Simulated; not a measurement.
MnNi3:

```
Ni Mn
1.0
     3.59300    0.00000    0.00000
     0.00000    3.59300    0.00000
     0.00000    0.00000    3.59300
Ni Mn
3 1
Direct
  0.50000 0.50000 0.00000
  0.50000 0.00000 0.50000
  0.00000 0.50000 0.50000
  0.00000 0.00000 0.00000
```

Base run:

| Quantity | Value |
| --- | --- |
| Program | unnamed code |
| Functional | PBE |
| Potentials or basis | built-in PAW |
| Cutoff | 420 eV (not typed: the program's choice for these potentials) |
| k mesh | 6 × 6 × 6 |
| Occupations | fermi-dirac, width 0.05 eV |
| Spin | collinear spin, ferromagnetic start |
| Starting moments | [0.7428571429, 0.7428571429, 0.7428571429, 2.9714285714] μB |
| Fixed moment | 5.2 μB |

Its results: pressure -3.0 GPa; site moments Ni +0.65; Mn +3.29 μB.

The run is repeated on the same cell with these changes: fixed moment from 5.2 μB to 3.5 μB; moments at the start from [0.74, 0.74, 0.74, 2.97] to [0.5, 0.5, 0.5, 2.0]. What comes out?

Pressure -5.8 GPa; site moments Ni +0.14; Mn +3.07 μB.

Caveats: the total moment is fixed, so each spin has its own Fermi level; the thresholds are loose for stress.

Run times: of two timed runs behind this (PBE single point; inputs of 4 atoms), the shorter took 3.7 s of wall time and the longer 3.9 s, on 2 threads of Arm Neoverse V1. The hosts were shared, and the program was a development build.
